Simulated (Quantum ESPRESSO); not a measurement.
TaS2, 6 atoms in the cell. The typed cell holds 6 atoms: a = 3.320 Å, b = 5.750 Å, c = 6.391 Å, α = 107.45°, β = 90.00°, γ = 90.00°. 

- Program: Quantum ESPRESSO 7.5
- Task: relaxation of the atoms
- Functional: PBE
- Potentials or basis: JTH 2.0 PBE
- Cutoff: 490 eV
- Density cutoff: 2939 eV
- k mesh: 4 × 2 × 2
- Occupations: fermi-dirac, width 0.2 eV
- Spin: no spin polarisation
- ASE optimiser: BFGSLineSearch
- Mixing beta: 0.5
- Most SCF iterations: 120
- SCF threshold: 1.2e-09 Ry

Potentials or basis: JTH 2.0 PBE.

Launch:

```console
$ OMP_NUM_THREADS=1 python run.py
```

Hardware: 1 thread of AMD EPYC 9R45 96-Core Processor (Zen 5), with other jobs on the host.

Q: How long does it take, and how much memory?

A: Run time: 3.9 min on 1 thread of AMD EPYC 9R45 96-Core Processor (Zen 5), on a shared host, peak memory 0.22 GiB. Counts: scf iterations 12, k pools 1, bands 34, ion steps 12, k points 12, g dense 42123.
